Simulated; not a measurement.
**BN: stress in a strained cell**

Aim: deform BN (equal xx and yy strain of +3 %) and compute stress, forces and field gradients with LAPW, PAW and all-electron datasets made for the crystal.

Program: an electronic-structure code. Level of theory: DFT PBEsol, scalar-relativistic. These are calculated values, not measurements.

**Experimental background.**

Q: Is the gap direct or indirect, and at what energy does it appear?

A: In bulk crystals it is indirect. Photoluminescence at 8 K from crystals grown at high pressure and temperature shows phonon-assisted lines at 5.76, 5.79, 5.86 and 5.89 eV, which the authors take as proof of an indirect gap [3]. Reflectance of a bulk crystal at 10 K has a maximum at 6.1 eV, assigned to direct excitons [6]. A film laid down on sapphire by pulsed laser deposition absorbs most strongly near 214 nm at room temperature, and a Tauc plot was read as a direct gap of about 5.95 eV [8]. That reading is doubtful as a band gap, since the Tauc construction assumes band-to-band absorption without excitonic effects and the edge here is strongly excitonic. An exciton lies below the quasiparticle gap of its own kind, direct or indirect, by its binding energy, some tenths of an eV, and the phonon-assisted lines lie lower still by the energy of the emitted phonon.

Q: How wide are the valence bands?

A: Angle-resolved photoemission at 25 K, on a bulk-like flake exfoliated onto Nb-doped TiO₂, gives 6.8 eV for the π band and 19.4 eV for the π and σ bands together [5].

Q: What are the zone-centre phonon frequencies?

A: The high-frequency in-plane E₂g Raman mode lies at 1366.6 ± 0.2 cm⁻¹ as a mean over six bulk crystals [1], and at 1365.46 ± 0.04 cm⁻¹ in a floating-zone crystal of natural isotopic composition at 295 K [2]. The difference of 1.1 cm⁻¹ exceeds both stated errors and may come from spectrometer calibration. The interlayer shear mode of the same floating-zone crystal is at 51.78 ± 0.09 cm⁻¹ [2]. The infrared-active in-plane E₁u TO mode, fitted to room-temperature reflectance of three epitaxial films on sapphire between 8 and 60 nm thick, falls between 1367.15 and 1368.66 cm⁻¹ [7]; strain may contribute to this spread.

Q: How strongly do the layers bind?

A: Force microscopy on small mesas in ambient air at room temperature gives a cohesion energy of 0.326 ± 0.026 J/m² when the layers are pulled apart and 0.372 ± 0.015 J/m² when they are sheared [4]. The authors suggest that a little friction raises the shear result [4]. The first value is therefore the better one to set beside a calculated interlayer binding energy.

Q: What does pressure do?

A: Earlier work quoted in [3] found that the absorption edge moves down by 36 ± 1 meV/GPa up to 2.3 GPa. Other earlier measurements, also quoted there, show the high- and low-frequency E₂g modes rising by about 4 and 5 cm⁻¹/GPa between 0 and 11 GPa, and place the change to wurtzite BN near 13 GPa [3]. That pressure probably marks a kinetic onset on compression, so it is not a test of the enthalpy crossing between the two phases.

Sources

[1] "Raman Signature and Phonon Dispersion of Atomically Thin Boron Nitride" (2020, arXiv:2008.01656)
[2] "Growth of hexagonal BN crystals by traveling-solvent floating zone" (2024, arXiv:2412.17195)
[3] "Spontaneous emission of color centers at 4eV in hexagonal boron nitride under hydrostatic pressure" (2019, arXiv:1905.07985)
[4] "Direct measurements of interfacial adhesion in 2D materials and van der Waals heterostructures in ambient air" (2020, doi:10.1038/s41467-020-19411-7)
[5] "Electronic Structure of Exfoliated and Epitaxial Hexagonal Boron Nitride" (2018, arXiv:1807.11252)
[6] "Direct band-gap crossover in epitaxial monolayer boron nitride" (2019, doi:10.1038/s41467-019-10610-5)
[7] "Temperature induced giant shift of phonon energy in epitaxial boron nitride layers" (2022, arXiv:2204.12905)
[8] "Unidirectional domain growth of hexagonal boron nitride thin films" (2022, arXiv:2208.09469)

The runs below aren't set against these values.

### 1 The system as given

Symmetry: P6_3/mmc, No. 194, hexagonal system. The conventional cell has a = 2.504 Å, b = 2.504 Å, c = 6.661 Å, α = 90.00°, β = 90.00°, γ = 120.00°. B (site symmetry -6m2) is surrounded by 3 N at 1.45 Å. Around N (site symmetry -6m2) lie 3 B at 1.45 Å.

Structure file:

```
CELL_PARAMETERS angstrom
2.50399 0.00000 0.00000
-1.25200 2.16852 0.00000
0.00000 0.00000 6.66120
ATOMIC_POSITIONS crystal
B 0.33333 0.66667 0.25000
B 0.66667 0.33333 0.75000
N 0.33333 0.66667 0.75000
N 0.66667 0.33333 0.25000
```

Atoms are numbered in the order of the input: B1, B2, N3, N4.

### 2 After the deformation

Space group P6_3/mmc before, P6_3/mmc after.

### 3 LAPW, all electrons

File input.yaml:

```yaml
crystal:
  lattice:
    - [2.5791114554, 0.0, 0.0]
    - [-1.2895557278, 2.2335760396, 0.0]
    - [0.0, 0.0, 6.6612]
  atoms:
    - { symbol: B, position: [0.3333333333, 0.6666666667, 0.25] }
    - { symbol: B, position: [0.6666666667, 0.3333333333, 0.75] }
    - { symbol: "N", position: [0.3333333333, 0.6666666667, 0.75] }
    - { symbol: "N", position: [0.6666666667, 0.3333333333, 0.25] }
kpoints:
  mp_grid: { grid: [11, 11, 4] }
  band_path:
    path:
      - [0.0, 0.0, 0.0]
      - [0.5, 0.0, 0.0]
      - [0.3333333333, 0.3333333333, 0.0]
      - [0.0, 0.0, 0.0]
      - [0.0, 0.0, 0.5]
      - [0.5, 0.0, 0.5]
      - [0.3333333333, 0.3333333333, 0.5]
      - [0.0, 0.0, 0.5]
      - [0.5, 0.0, 0.5]
    npoints: 5
scf:
  occupations: { method: fermi_dirac, width: 0.02 }
hamiltonian:
  xc: pbesol
  pseudopotentials: { kind: all_electron, lapw: { basis_error: 0.001 } }
output:
  forces: true
  stress: true
  eigenvalues: true
```

Started as:

```console
$ dft run input.yaml --threads 1 --pin off --max-ram 6144MiB --backend cpu --events-out ev --progress --plain --runs-dir out
```

What it wrote (excerpt; [...] marks lines left out):

```text
LAPW: plane waves up to 11.374 Å⁻¹, error target 1.0e-3 eV per atom; small_component_spin mean_spin; B in spheres of 0.701 Å, 5 of its electrons in bands, Dirac shells []; N in spheres of 0.788 Å, 7 of its electrons in bands, Dirac shells []
[...]
Pseudopotentials: kind: all_electron
Pseudopotential: B, LAPW, valence charge 5, Koelling and Harmon's equation, gaussian nucleus
Pseudopotential: N, LAPW, valence charge 7, Koelling and Harmon's equation, gaussian nucleus
Functional definition: PBEsol
[...]
Crystal: 4 atoms, lattice volume = 38.373 Å³
Basis set: ecut = 492.8772463081719 eV, 973 PW (Γ), exchange–correlation at level 2
Bands: 16, of which v1, the nominal top of the filled ones, is band 12 counted from 1 (11 counted from 0)
Symmetry: 24 space group operations
Space group: P63/mmc (ITA 194), of the structure as read, at distance tolerance 3.4e-5 Å
k-points: 48 of 484
[...]
SCF iter   1: F=—  HF=-4323.177752 eV  |F-HF|=—  |Δ(HF+E_count)|=         —  Δρ=1.38e-1  dr2=7.33e0  ethr=3.05e-2  ⟨swp⟩=2.2  Hψ=5499  notcnv=0
[...]
the basis was enlarged: its passes take 94.2 KiB over the memory plan, 1 of 1 planned eigensolver slots
[...]
SCF iter   7: F=-4320.199408 eV  HF=-4320.199408 eV  |F-HF|=4.77e-10  |Δ(HF+E_count)|=   1.82e-7  Δρ=1.87e-6  dr2=1.39e-9  ethr=6.89e-10  ⟨swp⟩=3.0  Hψ=2068  notcnv=0
[...]
NSCF: frozen V_eff on 41 k-points
SCF converged after 7 iterations
Free energy (F): -4320.199408 eV
[...]
E sigma→0 (E₀):  -4320.199408 eV
Fermi energy:    6.371479 eV
[...]
--- Forces (eV/Å), atoms counted from 1 ---
  atom   1  B      0.00000000    -0.00000000     0.00000000
  atom   2  B     -0.00000000     0.00000000     0.00000000
  atom   3  N      0.00000000    -0.00000000     0.00000000
  atom   4  N      0.00000000     0.00000000     0.00000000
[...]
--- Stress (GPa, compression-positive) ---
      -27.817405       0.000000       0.000000
        0.000000     -27.817405       0.000000
        0.000000       0.000000       0.660439
  P = ⅓ Tr σ = -18.3248 GPa (-183.248 kbar)
--- Band table (eV; the first three rows and the last of 48) ---
  k-point 0: bands = ["-368.8734", "-368.8734", "-166.8279", "-166.8279", "-12.9484", "-12.6435", "-1.5607", "0.6461", "2.8890", "2.8890", "2.9318", "2.9318", "9.3009", "14.1032", "15.0397", "15.0791"]
[...]
```

It took 24 s on 1 thread of Intel Xeon Platinum 8488C (Sapphire Rapids), shared host; peak memory 0.4 GiB.

In short: pressure -18.32 GPa; gap 4.00 eV, indirect from M–K to M.

### 4 PAW with frozen cores

File input.yaml:

```yaml
crystal:
  lattice:
    - [2.5791114554, 0.0, 0.0]
    - [-1.2895557278, 2.2335760396, 0.0]
    - [0.0, 0.0, 6.6612]
  atoms:
    - { symbol: B, position: [0.3333333333, 0.6666666667, 0.25] }
    - { symbol: B, position: [0.6666666667, 0.3333333333, 0.75] }
    - { symbol: "N", position: [0.3333333333, 0.6666666667, 0.75] }
    - { symbol: "N", position: [0.6666666667, 0.3333333333, 0.25] }
kpoints:
  mp_grid: { grid: [11, 11, 4] }
scf:
  occupations: { method: fermi_dirac, width: 0.02 }
hamiltonian:
  xc: pbesol
  pseudopotentials: { kind: paw }
output:
  forces: true
  stress: true
  eigenvalues: true
  efg: { contact_densities: true }
```

Started as:

```console
$ dft run input.yaml --threads 1 --pin off --max-ram 6144MiB --backend cpu --events-out ev --progress --plain --runs-dir out
```

What it wrote (excerpt; [...] marks lines left out):

```text
[...]
Pseudopotentials: kind: paw
Pseudopotential: B, paw, valence charge 3, recommended cutoff 420 eV (normal)
Pseudopotential: N, paw, valence charge 5, recommended cutoff 420 eV (normal)
[... 1 set-up line as earlier in the session ...]
[...]
Crystal: 4 atoms, lattice volume = 38.373 Å³
Basis set: ecut = 420 eV, 749 PW (Γ), exchange–correlation on 36×36×90 points (8 copies of the dense FFT grid, shifted against one another)
Bands: 12, of which v1, the nominal top of the filled ones, is band 8 counted from 1 (7 counted from 0)
[... 2 set-up lines as earlier in the session ...]
k-points: 48 of 484
[...]
SCF iter   1: F=—  HF=-1067.361410 eV  |F-HF|=—  |Δ(HF+E_count)|=         —  Δρ=9.24e-3  dr2=2.89e-2  ethr=1.77e-3  ⟨swp⟩=6.2  Hψ=3565  notcnv=0
[...]
        0.000000       0.000000       0.645900
  P = ⅓ Tr σ = -18.3144 GPa (-183.144 kbar)
--- PAW observables at the nuclei: V_zz in 10²¹ V/m², potentials from the cell's mean, atoms counted from 1 ---
  atom   1  B  V_zz =    +2.634789   η = 0.0000   by run symmetry: allowed
            electrostatic potential = -320.879030 V   contact ρ = 481.842453 e/Å³
  atom   2  B  V_zz =    +2.634789   η = 0.0000   by run symmetry: allowed
            electrostatic potential = -320.879030 V   contact ρ = 481.842453 e/Å³
  atom   3  N  V_zz =    -0.995677   η = 0.0000   by run symmetry: allowed
            electrostatic potential = -510.841816 V   contact ρ = 1401.247790 e/Å³
  atom   4  N  V_zz =    -0.995677   η = 0.0000   by run symmetry: allowed
            electrostatic potential = -510.841816 V   contact ρ = 1401.247790 e/Å³
--- Band table (eV; the first three rows and the last of 48) ---
  k-point 0: bands = ["-13.1254", "-12.8201", "-1.7379", "0.4689", "2.7168", "2.7168", "2.7596", "2.7596", "9.1202", "13.9252", "14.8433", "14.9160"]
[...]
```

Wall time 2.8 s (1 thread of Intel Xeon Platinum 8488C (Sapphire Rapids), shared host); peak memory 0.35 GiB.

Read from it: pressure -18.31 GPa; gap on the k mesh 4.08 eV; Vzz B1 2.63 (η = 0.00), N3 -1.00 (η = 0.00) (10²¹ V/m²).

### 5 Datasets made for this crystal

Edit input.yaml of step 4 so:

```diff
@@ -16,3 +16,3 @@
   xc: pbesol
-  pseudopotentials: { kind: paw }
+  pseudopotentials: { kind: all_electron, datasets: crystal }
 output:
```

Started as:

```console
$ dft run input.yaml --threads 1 --pin off --max-ram 6144MiB --backend cpu --events-out ev --progress --plain --runs-dir out
```

What it wrote (excerpt; [...] marks lines left out):

```text
[...]
[... 1 set-up line as earlier in the session ...]
Pseudopotential: B, paw, valence charge 5, recommended cutoff 540 eV (normal), Koelling and Harmon's equation, gaussian nucleus
Pseudopotential: N, paw, valence charge 5, recommended cutoff 540 eV (normal), Koelling and Harmon's equation, gaussian nucleus
[... 1 set-up line as earlier in the session ...]
[...]
Crystal: 4 atoms, lattice volume = 38.373 Å³
Basis set: ecut = 540 eV, 1081 PW (Γ), exchange–correlation on 40×40×108 points (8 copies of the dense FFT grid, shifted against one another)
Bands: 12, of which v1, the nominal top of the filled ones, is band 8 counted from 1 (7 counted from 0)
[... 2 set-up lines as earlier in the session ...]
k-points: 48 of 484
[...]
        0.000000       0.000000       0.662797
  P = ⅓ Tr σ = -18.3260 GPa (-183.260 kbar)
  It holds what live shells' own plane waves past their cutoff add
--- PAW observables at the nuclei: V_zz in 10²¹ V/m², potentials from the cell's mean, atoms counted from 1 ---
  atom   1  B  V_zz =    +2.707035   η = 0.0000   by run symmetry: allowed
            electrostatic potential = -320.152355 V   contact ρ = 481.857087 e/Å³
  atom   2  B  V_zz =    +2.707035   η = 0.0000   by run symmetry: allowed
            electrostatic potential = -320.152355 V   contact ρ = 481.857087 e/Å³
  atom   3  N  V_zz =    -0.825939   η = 0.0000   by run symmetry: allowed
            electrostatic potential = -510.046595 V   contact ρ = 1401.487604 e/Å³
  atom   4  N  V_zz =    -0.825939   η = 0.0000   by run symmetry: allowed
            electrostatic potential = -510.046595 V   contact ρ = 1401.487604 e/Å³
--- Band table (eV; the first three rows and the last of 48) ---
  k-point 0: bands = ["-12.9485", "-12.6435", "-1.5607", "0.6461", "2.8889", "2.8889", "2.9317", "2.9317", "9.3012", "14.1034"]
[...]
```

Run time: 10 s. Hardware: 1 thread of Intel Xeon Platinum 8488C (Sapphire Rapids), shared host; peak memory 0.53 GiB.

This run gives: pressure -18.33 GPa; gap on the k mesh 4.08 eV; Vzz B1 2.71 (η = 0.00), N3 -0.83 (η = 0.00) (10²¹ V/m²).

### 6 Side by side

Stress (GPa, compression positive):

```tsv
method	xx	yy	zz	yz	xz	xy
LAPW	-27.82	-27.82	0.66	0.00	0.00	0.00
PAW	-27.79	-27.79	0.65	0.00	0.00	0.00
crystal datasets	-27.82	-27.82	0.66	0.00	0.00	0.00
```

```
          method  pressure (GPa)  gap on the k mesh (eV)  Vzz B1 (10²¹ V/m²)  Vzz N3 (10²¹ V/m²)  SCF cycles, all passes
            LAPW          -18.32                    4.08                   –                   –                       7
             PAW          -18.31                    4.08                2.63               -1.00                       6
crystal datasets          -18.33                    4.08                2.71               -0.83                       8
```

### 7 Summary of results

| quantity | value |
| --- | --- |
| pressure | LAPW -18.32, PAW -18.31, crystal datasets -18.33 GPa |
| largest shear or deviatoric stress (LAPW) | 18.99 GPa |

The largest part of the stress beyond the pressure is 18.99 GPa in size, in the zz component; the atoms are carried along and not relaxed. No run of the undeformed cell stands beside it, so the pressure holds what the given cell had before the change. PAW: stress within 0.02 GPa of LAPW. Crystal datasets: stress within 0.01 GPa of LAPW.
